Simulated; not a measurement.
Write the native input for the program that does the following.

| Item | Value |
| --- | --- |
| Task | single point |
| Functional | LDA |
| Potentials or basis | all-electron LAPW, scalar-relativistic |
| Cutoff | 259 eV (chosen from the basis error) |
| Basis error allowed | 0.001 eV/atom |
| k mesh | 10 × 5 × 9 |
| Occupations | gaussian, width 0.1 eV |
| Spin | no spin polarisation |

The system is GaAs.

```
As Ga
1.0
     2.67506    0.00000    0.00000
     0.00000    5.26948    0.00000
     0.00000    0.00000    2.82210
As Ga
1 1
Direct
  0.00000 0.00000 0.00061
  0.00000 0.50000 0.64939
```

Measurements of this composition are mostly on another form, of space group No. 216.

These files were run (other wordings do the same):

input.yaml

```yaml
crystal:
  lattice:
    - [2.675063, 0.0, 0.0]
    - [0.0, 5.269478, 0.0]
    - [0.0, 0.0, 2.8221]
  atoms:
    - { symbol: As, position: [0.0, 0.0, 0.000613] }
    - { symbol: Ga, position: [0.0, 0.5, 0.649387] }
kpoints:
  mp_grid: { grid: [10, 5, 9] }
scf:
  occupations: { method: gaussian, width: 0.1 }
hamiltonian:
  xc: lda
  pseudopotentials: { kind: all_electron, lapw: { basis_error: 0.001 } }
output:
  forces: true
  stress: true
  eigenvalues: true
```

Potentials or basis: all-electron LAPW, scalar-relativistic.

The run is started by

```sh
$ dft run input.yaml --threads 1 --pin off --max-ram 3072MiB --backend cpu --events-out ev --progress --plain --runs-dir out
```

It gave:

```
Pressure               : -5.2 GPa
Largest force          : 0.099 eV/Å
Band gap on the k mesh : none (metal or under the smearing width)
```

Run time: 49 s on 1 thread of Intel(R) Xeon(R) Processor @ 2.70GHz, on a shared host, peak memory 0.4 GiB.
